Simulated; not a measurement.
Crystal: CrSe2.

```
Se Cr
1.0
     3.52807    0.00000    0.00000
    -1.76403    3.05539    0.00000
     0.00000    0.00000    5.77303
Se Cr
2 1
Direct
  0.33333 0.66667 0.24715
  0.66667 0.33333 0.75285
  0.00000 0.00000 0.00000
```

The cell comes from a database or a generator and needn't be the stable form of this composition.

| Property | Result |
| --- | --- |
| Program | unnamed code |
| Task | relaxation of cell and atoms |
| Functional | PBE |
| Dispersion | D3(BJ) |
| Potentials or basis | built-in PAW |
| Cutoff | 420 eV (not typed: the program's choice for these potentials) |
| k mesh | 9 × 9 × 5 |
| Occupations | fermi-dirac, width 0.05 eV |
| Spin | collinear spin, ferromagnetic start |
| Starting moments | [0.0, 0.0, 3.0] μB |

At the start: volume 20.74 Å³/atom.

Question: Where does the relaxation end?

Answer: It ends after 10 steps and the volume is 19.56 Å³/atom (-5.7 %); space group P-3m1 (No. 164, to 0.05 Å); moment 2.22 μB per cell.

The path:
```
step  energy change (eV)  largest force (eV/Å)  volume (Å³)
   1              0.0000                0.1362        62.23
   2             -0.0258                0.2776        60.77
   3             -0.0421                0.2567        59.24
   4             -0.0428                0.1317        59.21
   5             -0.0456                0.0870        58.61
   6             -0.0459                0.0434        58.61
   7             -0.0459                0.0280        58.78
   8             -0.0460                0.0092        58.69
   9             -0.0460                0.0052        58.68
  10             -0.0455                0.0050        58.68
```

Final structure:
```
Se Cr
1.0
     3.51225    0.00000    0.00000
    -1.75613    3.04170    0.00000
     0.00000    0.00000    5.49306
Se Cr
2 1
Cartesian
  0.0000 2.0278 1.4392
  1.7561 1.0139 4.0538
  0.0000 0.0000 0.0000
```

Caveat: the plane-wave basis is chosen anew once the cell has moved, so the energies of steps on either side of that aren't comparable; a cell with one magnetic atom can't hold antiferromagnetic order, which such compounds often take.

The PBE+D3(BJ) cell relaxation behind this (3 atoms in its input) took 64 s (wall time) on 2 threads of Intel Xeon Platinum 8259CL (Skylake/Cascade Lake), with a peak memory of 0.54 GiB. The command was `dft run input.yaml --threads 2 --pin off --max-ram 5632MiB --backend cpu --events-out ev --progress --plain --runs-dir out`. The host was shared with other jobs. The program was a development build.
